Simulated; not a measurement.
## TiCd under strain

All numbers below come from an electronic-structure code, DFT r2SCAN, scalar-relativistic, plane waves, PAW. Settings: 500 eV cutoff, 18×18×6 k-mesh, Gaussian smearing of 0.10 eV, no spin polarisation.

Reference structure (relaxed):

```xyz
4
Lattice="2.8834 0.0000 0.0000 0.0000 2.8834 0.0000 0.0000 0.0000 9.0190" Properties=species:S:1:pos:R:3 pbc="T T T"
Ti    0.0000    1.4417    5.4913
Ti    1.4417    0.0000    3.5277
Cd    0.0000    1.4417    1.2034
Cd    1.4417    0.0000    7.8157
```

Deformation: biaxial strain in the a-b plane, with the length and tilt of c and the atoms relaxed, all within the symmetry that the strain leaves. Energies are extrapolated to zero smearing. Stress is positive in compression, on the Cartesian axes of the cell above. On this cell's mesh the reference holds a stress of up to 0.15 GPa.

```tsv
strain (%)	ΔE (meV/atom)	a (Å)	b (Å)	c (Å)	σxx (GPa)	σyy (GPa)	σzz (GPa)
-2.0	9.3	2.826	2.826	9.154	3.98	3.98	-0.01
+0.0	0.0	2.883	2.883	9.019	0.03	0.03	-0.15
+2.0	6.9	2.941	2.941	8.845	-2.90	-2.90	0.00
```

Cost: 3 runs of about 15 core-minutes in all, on Arm Neoverse V1 (shared hosts).